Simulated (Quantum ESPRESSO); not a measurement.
A run of Quantum ESPRESSO 7.5:

pw.in

```
&CONTROL
  calculation = 'vc-relax'
  prefix = 'pwscf'
  outdir = './tmp'
  pseudo_dir = './pseudo'
  tprnfor = .true.
  tstress = .true.
  disk_io = 'low'
  nstep = 40
  forc_conv_thr = 0.0004
  etot_conv_thr = 1d-05
/
&SYSTEM
  ibrav = 0
  A = 4.02
  nat = 5
  ntyp = 3
  ecutwfc = 64
  ecutrho = 515
  nbnd = 34
  occupations = 'smearing'
  smearing = 'fd'
  degauss = 0.00367493
  nspin = 2
  starting_magnetization(1) = 0
  starting_magnetization(2) = 0.1875
  starting_magnetization(3) = 0
/
&ELECTRONS
  conv_thr = 1d-09
  electron_maxstep = 120
  mixing_beta = 0.3
/
&IONS
  ion_dynamics = 'bfgs'
/
&CELL
  cell_dynamics = 'bfgs'
  press = 20
  press_conv_thr = 0.3
/
ATOMIC_SPECIES
Ba   137.3270 ba_pbesol_v1.uspp.F.UPF
Fe    55.8450 fe_pbesol_v1.5.uspp.F.UPF
O     15.9990 o_pbesol_v1.2.uspp.F.UPF
CELL_PARAMETERS alat
   1.0000000000    0.0000000000    0.0000000000
   0.0000000000    1.0000000000    0.0000000000
   0.0000000000    0.0000000000    1.0000000000
ATOMIC_POSITIONS alat
Ba     0.0000000000    0.0000000000    0.0000000000
Fe     0.5000000000    0.5000000000    0.5000000000
O      0.5000000000    0.0000000000    0.5000000000
O      0.0000000000    0.5000000000    0.5000000000
O      0.5000000000    0.5000000000    0.0000000000
K_POINTS automatic
5 5 5 0 0 0
```

Potentials or basis: GBRV 1.5 PBEsol.

Run with:

```bash
$ OMP_NUM_THREADS=1 mpirun -n 2 pw.x -nk 2 -in pw.in > pw.out
```

Hardware: 2 MPI ranks on Arm Neoverse V2, on a shared host.

Problem. Estimate the wall time of this run.

Solution. Wall time 4.2 min on 2 MPI ranks on Arm Neoverse V2 (shared host), peak memory 0.8 GiB a rank. Counts: scf iterations 76, k pools 2, bands 34, ion steps 5, k points 10, g dense 86407.
